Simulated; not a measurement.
Runs of the program on Se. Symmetry: P3_121, No. 152, trigonal system. The conventional cell has a = 4.366 Å, b = 4.366 Å, c = 4.954 Å, α = 90.00°, β = 90.00°, γ = 120.00°. Se (site symmetry 2) has 2 Se at 2.37 Å as nearest neighbours.

| level | cell | gap on the mesh (eV) | pressure (GPa) | largest force (eV/Å) |
| --- | --- | --- | --- | --- |
| PBEsol | as given | 1.14 | 0.2 | 0.28 |
| LDA | as given | 1.10 | (a) | (c) |
| PBEsol | strain_z_fixed_volume = 0 | 1.14 | 0.2 | 0.28 |
| PBE | as given | (b) | 2.8 | 0.40 |
| r2SCAN | as given | 1.47 | 1.4 | 0.06 |

Alike in all rows: task band structure; potentials or basis all-electron LAPW, scalar-relativistic; no spin polarisation; k mesh 7 × 7 × 6; cutoff (eV) 299; smearing fermi-dirac 0.05 eV; basis error allowed 0.002 eV/atom.

Problem. Fill in the values left out.

Solution. (a) -1.3; (b) 1.22; (c) 0.21.

Caveats: the mesh misses the band edges, which the band path finds closer together.

A k mesh can miss the band edges, and the runs leave out spin-orbit coupling on Se.

Wall-clock times with 3 atoms in the input: PBEsol band structure (2 runs), 36 to 39 s each; LDA band structure, 38 s; PBE band structure, 41 s; r2SCAN band structure, 43 s. They ran on 2 threads of Arm Neoverse V1 or Arm Neoverse V2. Each time covers all that its run computed. The hosts were shared, and the program was a development build.
